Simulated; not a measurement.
The system is Mn3Si.

```
Mn Si
1.0
     0.00000    2.86100    2.86100
     2.86100    0.00000    2.86100
     2.86100    2.86100    0.00000
Mn Si
3 1
Cartesian
  4.2915 4.2915 4.2915
  1.4305 1.4305 1.4305
  2.8610 2.8610 2.8610
  0.0000 0.0000 0.0000
```

Alike in all runs: program unnamed; functional PBE; potentials or basis built-in PAW; cutoff 420 eV (not typed: the program's choice for these potentials); k mesh 7 × 7 × 7; occupations fermi-dirac, width 0.05 eV.

The same cell was started in several ways:

```csv
start,free energy over the lowest (meV/atom),net moment (μB),site or absolute moments (μB),gap
"collinear spin, program default start; fixed moment 0",98.9,0.00,-,-
"collinear spin, ferromagnetic start of up to 1 μB; fixed moment 3",0.0,3.00,"Mn +0.54, +1.85; Si -0.01",-
"collinear spin, ferromagnetic start of up to 5 μB; fixed moment 15",2766.1,15.00,"Mn +4.15, +4.28; Si +0.46",-
"collinear spin, ferromagnetic start of up to 8 μB; fixed moment 24",13676.9,24.00,"Mn +5.33, +5.35; Si +2.19",-
"collinear spin, ferromagnetic start of up to 2 μB; fixed moment 6",159.5,6.00,"Mn +2.04, +1.79; Si -0.07",-
"collinear spin, ferromagnetic start of up to 3 μB; fixed moment 9",423.9,9.00,"Mn +2.86, +2.85; Si -0.06",-
"collinear spin, ferromagnetic start of up to 4 μB; fixed moment 12",1106.3,12.00,"Mn +3.53, +3.78; Si +0.10",-
"collinear spin, ferromagnetic start of up to 6 μB; fixed moment 18",5352.5,18.00,"Mn +4.65, +4.68; Si +0.90",-
```

All polarised runs hold their moment fixed, so the table maps the energy against it. A still lower state may exist.

Caveats: the cell is far from rest, so the order of the states can change on relaxing; the total moment is fixed, so each spin has its own Fermi level.

Timing: 8 timed runs behind this (PBE single point; inputs of 4 atoms) needed 1.4 to 5 s of wall time each (median 3.2 s), on 2 threads of Arm Neoverse V1. Launch command: `dft run input.yaml --threads 2 --pin off --max-ram 5632MiB --backend cpu --events-out ev --progress --plain --runs-dir out`. The hosts were shared, and the program was a development build.
